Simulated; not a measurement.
# NbW under changes of volume

One of the cells (16.911 Å³/atom); the others are scaled copies at fixed shape and fractional positions:

```xyz
2
Lattice="1.6174 -2.2736 0.0000 1.6174 2.2736 0.0000 0.0000 0.0000 4.5985" Properties=species:S:1:pos:R:3 pbc="T T T"
W     1.6174    0.0000    2.2992
Nb    0.0000    0.0000    0.0000
```

The cell comes from a database or a generator and needn't be the stable form of this composition.

```yaml
Program: an electronic-structure code
Functional: PBE
Potentials_or_basis: built-in PAW
Cutoff: "420 eV (not typed: the program's choice for these potentials)"
k_mesh: 10 × 10 × 6
Occupations: fermi-dirac, width 0.05 eV
Spin: no spin polarisation
```

```csv
volume (Å³/atom),energy over the lowest point (meV/atom),pressure (GPa)
15.896,52.59,17.0
16.234,?,?
16.572,6.07,5.5
16.911,0.00,0.5
17.249,3.87,-4.0
17.587,16.71,-8.0
17.925,37.65,-11.6
```

What does the run at 16.234 Å³/atom give?

Energy over the lowest point 23.19 meV/atom; pressure 11.0 GPa.

Worked out: A Birch-Murnaghan fit of order 3 (a polynomial in V^(-2/3)) to the other rows has its minimum at 16.94 Å³/atom with B0 = V·E''(V) = 234 GPa and B' = 4.2 at fixed shape and positions, which overstates the stiffness. It gives 23.21 meV/atom at 16.234 Å³/atom, against the run's 23.19, and -dE/dV = 10.9 GPa, against 11.0.

Energies are extrapolated to zero smearing.

Cost: 7 timed runs behind this (PBE single point; inputs of 2 atoms) needed 2.4 to 3.1 s of wall time each (median 2.6 s), on one thread of Intel Xeon at 2.3 GHz. Launch command: `dft run input.yaml --threads 1 --pin off --max-ram 3584MiB --backend cpu --events-out ev --progress --plain --runs-dir out`. The hosts were shared, and the program was a development build.
